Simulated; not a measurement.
# Perturbing WO3

Base: a refined structure from the COD, its atoms then relaxed with PBE in this cell.

```xyz
12
Lattice="7.2980 0.0000 0.0000 -3.6490 6.3203 0.0000 0.0000 0.0000 3.8990" Properties=species:S:1:pos:R:3 pbc="T T T"
W     3.6490    0.0000    0.0000
W     1.8245    3.1601    0.0000
W    -1.8245    3.1601    0.0000
O     3.6490    0.0000    1.9495
O     1.8245    3.1601    1.9495
O    -1.8245    3.1601    1.9495
O     0.0000    2.6743    0.0000
O     4.9820    1.3372    0.0000
O     1.3330    4.9831    0.0000
O     3.6490    3.6459    0.0000
O    -1.3330    4.9831    0.0000
O     2.3160    1.3372    0.0000
```

Atoms are numbered from 1 in the order listed; like atoms form one site, named after its first atom.

Computed with an electronic-structure code: DFT, PBE, plane waves and PAW, scalar-relativistic, 420 eV cutoff, Γ-centred 4×4×6 k-points, Fermi–Dirac smearing 0.02 eV.

Problem. Variant: x compressed by 3 %, ions at fixed fractional positions. What happens to the gradients (10²¹ V/m²)?

Solution. 

```tsv
site	atoms	V_zz base	η base	V_zz variant	η variant
W1	1	18.84	0.51	27.7	0.67
W2	2, 3	18.84	0.51	28.6	0.86
O4	4	4.43	0.02	4.63	0.09
O5	5, 6	4.43	0.02	4.55	0.16
O7	7, 10	2.00	0.14	0.44	0.65
O8	8, 9, 11, 12	2.00	0.14	1.75	0.26
```

The largest change of V_zz is on W2, from 18.84 to 28.6. In per cent, |V_zz| changes by +47 to +52 on W, -78 to +4 on O (all sites that start above 0.5). Where |V_zz| stays above 0.1 and the axes keep their order, η moves most on O7, from 0.14 to 0.65. On O8 V_xx and V_yy change places (or their axes turn by over 50°), so the two values of η hide a larger change. The number of symmetry-distinct sites goes from 3 to 6.

Without spin–orbit coupling the gradients at and beside W can be off by some per cent, at some sites by more.
For the base: At this cell the PBE pressure is 3.0 GPa (principal stresses up to 9 GPa in size), so it isn't the equilibrium cell of PBE.
For the variant: With a gap of 0.6 eV on this mesh, small gradients can still move by 0.1 × 10²¹ V/m² or more as the k-mesh gets denser. At this changed cell the PBE pressure is 11 GPa. The atoms aren't relaxed in the changed cell (largest force 0.8 eV/Å).

Of two timed runs behind this (inputs of 12 atoms), the shorter took 19 s of wall time and the longer 32 s, on one thread of Arm Neoverse V2. Launch command: `dft run input.yaml --threads 1 --pin off --max-ram 2560MiB --backend cpu --events-out ev --progress --plain --runs-dir out`. The hosts were shared, and the program was a development build.
